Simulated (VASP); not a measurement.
# GaP (P6_3mc) in VASP: notebook, part 2 of 2

VASP 6.6.1. The steps go on from the part before.

## 4. Relaxation of cell and atoms, PBEsol+D4

The input, INCAR:

```
ALGO     = Fast           # electronic algorithm
EDIFF    = 1E-6           # SCF threshold, eV
EDIFFG   = -0.005         # ionic threshold
ENCUT    = 600            # plane-wave cutoff, eV
GGA      = PS             # functional
IBRION   = 2              # ionic algorithm
ISIF     = 3              # what is computed and relaxed
ISMEAR   = -1             # smearing method
IVDW     = 13             # dispersion correction
LASPH    = True           # aspherical terms in the spheres
LCHARG   = False          # write CHGCAR
LREAL    = False          # projectors in reciprocal space
LWAVE    = False          # write WAVECAR
NELM     = 80             # most SCF steps
NSW      = 60             # ionic steps
PREC     = Accurate       # precision mode
SIGMA    = 0.05           # smearing width, eV
```

The input, KPOINTS:

```
k-points
0
Gamma
  8 8 4
```

The input, POSCAR:

```
GaP
1.0
    3.8417188846      0.0000000000      0.0000000000
   -1.9208594423      3.3270261483      0.0000000000
    0.0000000000      0.0000000000      6.3329327300
Ga P
2 2
Direct
    0.3333333333      0.6666666667      0.0000544900
    0.6666666667      0.3333333333      0.5000544900
    0.3333333333      0.6666666667      0.3739455100
    0.6666666667      0.3333333333      0.8739455100
```

Started as:

```sh
$ cat potpaw_PBE.64/Ga_d/POTCAR potpaw_PBE.64/P/POTCAR > POTCAR
$ mpirun -np 1 vasp_std > vasp.out
```

It converged, with:

| Property | Result |
| --- | --- |
| Free energy | -20.7766 eV |
| Relaxed volume | 19.67 Å³/atom |
| Relaxed cell | a = 3.806 Å, b = 3.806 Å, c = 6.273 Å, α = 90.00°, β = 90.00°, γ = 120.00° |
| Space group after relaxing (to 0.05 Å) | P6_3mc (No. 186) |
| Energy gained by relaxing | 4.4 meV/atom |
| Ionic steps | 8 |
| Pressure after relaxing | 0.0 GPa |
| Band gap on the k mesh | 1.35 eV, direct |
| Dispersion energy per atom | -0.243 eV |

Step by step:
| step | energy change (eV) | largest force (eV/Å) | pressure (GPa) | volume (Å³) |
| --- | --- | --- | --- | --- |
| 1 | 0.0000 | 0.0050 | -2.38 | 80.94 |
| 2 | -0.0126 | 0.0133 | 1.23 | 77.47 |
| 3 | -0.0177 | 0.0066 | 0.00 | 78.65 |
| 4 | -0.0177 | 0.0064 | -0.11 | 78.69 |
| 5 | -0.0177 | 0.0024 | 0.03 | 78.69 |
| 6 | -0.0177 | 0.0032 | -0.04 | 78.69 |
| 7 | -0.0177 | 0.0007 | -0.03 | 78.69 |
| 8 | -0.0177 | 0.0000 | -0.02 | 78.69 |

Final structure:
```
CELL_PARAMETERS angstrom
3.80583 0.00000 0.00000
-1.90292 3.29595 0.00000
0.00000 0.00000 6.27301
ATOMIC_POSITIONS crystal
Ga 0.33333 0.66667 0.00008
Ga 0.66667 0.33333 0.50008
P 0.33333 0.66667 0.37392
P 0.66667 0.33333 0.87392
```

Levels at points of the mesh, in eV from the valence-band top:
```
           k point  band 14  band 15  band 16  band 17  band 18  band 19  band 20  band 21  band 22
(0.00, 0.00, 0.00)    -1.31    -1.31    -0.20     0.00     0.00     1.35     2.00     3.56     3.56
(0.50, 0.00, 0.00)    -5.82    -4.41    -2.89    -2.63    -1.27     1.37     2.87     3.70     4.55
(0.00, 0.00, 0.50)    -4.13    -0.74    -0.74    -0.74    -0.74     2.14     2.14     4.35     4.35
(0.50, 0.00, 0.50)    -6.93    -2.28    -2.28    -2.21    -2.21     1.60     1.60     2.89     2.89
```

Caveat: the PAW data sets were made with another functional, which shifts forces and pressure a little. As with any semilocal functional, this PBEsol gap is likely too small.

## 5. Relaxation of cell and atoms, PBEsol+rVV10

The input, INCAR:

```
PREC = Accurate
ENCUT = 600
EDIFF = 1E-7
ISMEAR = -1
SIGMA = 0.05
LREAL = False
LASPH = True
NELM = 100
ALGO = Normal
ISIF = 3
LWAVE = False
LCHARG = False
GGA = PS
LUSE_VDW = True
IVDW_NL = 2
BPARAM = 20.0
CPARAM = 0.0093
IBRION = 2
NSW = 40
EDIFFG = -0.02
```

The input, KPOINTS:

```
Automatic mesh
0
Gamma
  8 8 4
```

POSCAR is that of step 4.

Started as:

```sh
$ cat potpaw_PBE.64/Ga_d/POTCAR potpaw_PBE.64/P/POTCAR > POTCAR
$ mpirun -np 1 vasp_std > vasp.out
```

It converged, with:

```
Free energy                            : -19.3314 eV
Relaxed volume                         : 20.00 Å³/atom
Relaxed cell                           : a = 3.827 Å, b = 3.827 Å, c = 6.308 Å, α = 90.00°, β = 90.00°, γ = 120.00°
Space group after relaxing (to 0.05 Å) : P6_3mc (No. 186)
Energy gained by relaxing              : 0.8 meV/atom
Ionic steps                            : 3
Pressure after relaxing                : 0.0 GPa
Band gap on the k mesh                 : 1.29 eV, direct
```

Forces on the atoms (eV/Å):
```
Ga   0.000  0.000  0.003
Ga   0.000  0.000  0.003
P    0.000  0.000 -0.003
P    0.000  0.000 -0.003
```

The path:
```csv
step,energy change (eV),largest force (eV/Å),pressure (GPa),volume (Å³)
1,0.0000,0.0015,-1.13,80.94
2,-0.0015,0.0066,0.76,79.28
3,-0.0031,0.0029,-0.03,80.01
```

Final structure:
```xyz
4
Lattice="3.8269 0.0000 0.0000 -1.9134 3.3142 0.0000 0.0000 0.0000 6.3082" Properties=species:S:1:pos:R:3 pbc="T T T"
Ga    0.0000    2.2095    0.0003
Ga    1.9134    1.1047    3.1544
P     0.0000    2.2095    2.3590
P     1.9134    1.1047    5.5131
```

Levels at points of the mesh, in eV from the valence-band top:
| k point | band 15 | band 16 | band 17 | band 18 | band 19 | band 20 | band 21 | band 22 |
| --- | --- | --- | --- | --- | --- | --- | --- | --- |
| (0.00, 0.00, 0.00) | -1.28 | -0.19 | 0.00 | 0.00 | 1.29 | 1.85 | 3.57 | 3.57 |
| (0.50, 0.00, 0.00) | -4.33 | -2.83 | -2.58 | -1.24 | 1.37 | 2.82 | 3.68 | 4.55 |
| (0.00, 0.00, 0.50) | -0.72 | -0.72 | -0.72 | -0.72 | 2.08 | 2.08 | 4.35 | 4.35 |
| (0.50, 0.00, 0.50) | -2.24 | -2.24 | -2.17 | -2.17 | 1.57 | 1.57 | 2.90 | 2.90 |

Caveat: the PAW data sets were made with another functional, which shifts forces and pressure a little.

## 6. Relaxation of cell and atoms, RPBE+D3

The input, INCAR:

```
SYSTEM = GaP
PREC = Accurate ; ENCUT = 600
EDIFF = 1E-6 ; ISMEAR = -1
SIGMA = 0.05 ; LREAL = .False.
LASPH = .True. ; NELM = 100
ALGO = Normal ; ISIF = 3
LWAVE = .False. ; LCHARG = .False.
GGA = RP ; IVDW = 11
IBRION = 2 ; NSW = 40
EDIFFG = -0.01
```

The input, KPOINTS:

```
regular mesh
0
Gamma
  8 8 4
  0 0 0
```

POSCAR is that of step 5.

Potentials or basis: VASP PAW PBE potentials, release 64 (Ga_d, P).

Started as:

```sh
$ cat potpaw_PBE.64/Ga_d/POTCAR potpaw_PBE.64/P/POTCAR > POTCAR
$ mpirun -np 1 vasp_std > vasp.out
```

It converged, with:

```
Free energy                            : -18.1477 eV
Relaxed volume                         : 20.62 Å³/atom
Relaxed cell                           : a = 3.865 Å, b = 3.865 Å, c = 6.374 Å, α = 90.00°, β = 90.00°, γ = 120.00°
Space group after relaxing (to 0.05 Å) : P6_3mc (No. 186)
Energy gained by relaxing              : 1.8 meV/atom
Ionic steps                            : 3
Pressure after relaxing                : 0.0 GPa
Band gap on the k mesh                 : 1.42 eV, direct
Dispersion energy per atom             : -0.322 eV
```

Forces in eV/Å, atoms in the order of the input:
```
Ga   0.000  0.000  0.003
Ga   0.000  0.000  0.003
P    0.000  0.000 -0.003
P    0.000  0.000 -0.003
```

The path:
```
step  energy change (eV)  largest force (eV/Å)  pressure (GPa)  volume (Å³)
   1              0.0000                0.0202            1.58        80.94
   2             -0.0052                0.0072           -0.78        83.31
   3             -0.0073                0.0028            0.00        82.46
```

Final structure:
```
Ga P
1.0
     3.86518    0.00000    0.00000
    -1.93259    3.34734    0.00000
     0.00000    0.00000    6.37359
Ga P
2 2
Direct
  0.33333 0.66667 0.00015
  0.66667 0.33333 0.50015
  0.33333 0.66667 0.37385
  0.66667 0.33333 0.87385
```

Levels at points of the mesh, in eV from the valence-band top:
| k point | band 15 | band 16 | band 17 | band 18 | band 19 | band 20 | band 21 | band 22 |
| --- | --- | --- | --- | --- | --- | --- | --- | --- |
| (0.00, 0.00, 0.00) | -1.21 | -0.18 | 0.00 | 0.00 | 1.42 | 1.82 | 3.70 | 3.70 |
| (0.50, 0.00, 0.00) | -4.08 | -2.67 | -2.38 | -1.17 | 1.64 | 2.89 | 3.88 | 4.67 |
| (0.00, 0.00, 0.50) | -0.68 | -0.68 | -0.68 | -0.68 | 2.17 | 2.17 | 4.45 | 4.45 |
| (0.50, 0.00, 0.50) | -2.12 | -2.12 | -2.04 | -2.04 | 1.78 | 1.78 | 3.12 | 3.12 |

Caveat: the PAW data sets were made with another functional, which shifts forces and pressure a little.

## 7. Summary

```csv
task,level,cell,cutoff (eV),smearing,gap on the mesh (eV),pressure (GPa),relaxed volume (Å³/atom)
single point,PBE,as given,520,gaussian 0.019 eV,1.37,2.4,-
single point,PBE,as given,520,gaussian 0.028 eV,1.37,2.5,-
relaxation of cell and atoms,PBEsol+D4,relaxed,600,fermi-dirac 0.05 eV,1.35,0.0,19.67
relaxation of cell and atoms,PBEsol+rVV10,relaxed,600,fermi-dirac 0.05 eV,1.29,0.0,20.00
relaxation of cell and atoms,RPBE+D3,relaxed,600,fermi-dirac 0.05 eV,1.42,0.0,20.62
```

Alike in all rows: potentials or basis VASP PAW PBE potentials, release 64 (Ga_d, P); no spin polarisation; k mesh 8 × 8 × 4.

Caveats: the PAW data sets were made with another functional, which shifts forces and pressure a little (some runs).

Total energies depend on the potentials used, so only differences within one code and one set of settings carry meaning.
